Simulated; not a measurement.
# A sublattice moved along a line in AlGaN₂

Computed with DFT PBEsol, scalar-relativistic, plane waves, PAW. Settings: plane waves to 420 eV, k-mesh 8×8×6 (Γ-centred), Gaussian smearing 0.05 eV. No spin polarisation. Energies are free energies at this smearing, counted from the undisturbed cell; pressure is positive in compression.

Reference structure (as given, not relaxed at this level; it stands at 0.2 GPa, and it needn't be the usual structure):

```
Al Ga N
1.0
     3.14088    0.00000    0.00000
     0.00000    3.14088    0.00000
     0.00000    0.00000    4.42384
Al Ga N
1 1 2
Cartesian
  1.5704 1.5704 2.2119
  0.0000 0.0000 0.0000
  1.5704 0.0000 3.2660
  0.0000 1.5704 1.1579
```

Every N atom is moved by x along the Cartesian unit vector (1.000, 0.000, 0.000); the cell and all other atoms stay fixed.

```
  x (Å)  ΔE (meV/cell) force along x on the moved atoms (eV/Å) pressure (GPa) gap on the mesh (eV)
-0.5000         4088.9                                    19.05            32.3                  2.11
-0.2500          890.4                                     7.49             7.5                  2.36
 0.0000            0.0                                     0.00             0.2                  2.78
 0.0625           53.0                                    -1.70             0.6                  2.71
 0.1250          214.0                                    -3.47             2.0                  2.59
 0.1875          489.6                                    -5.38             4.2                  2.47
 0.3125         1431.1                                    -9.86            11.9                  2.27
 0.3750         2129.8                                   -12.55            17.4                  2.20
 0.4375         3007.8                                   -15.61            24.2                  2.15
```

By symmetry 0.5000 repeats -0.5000, -0.3750 repeats 0.3750, 0.2500 repeats -0.2500, -0.1250 repeats 0.1250 in energy, with the opposite slope along the path.

Cost: 9 runs of about 1.3 core-minutes in all, on Arm Neoverse V2 (shared hosts).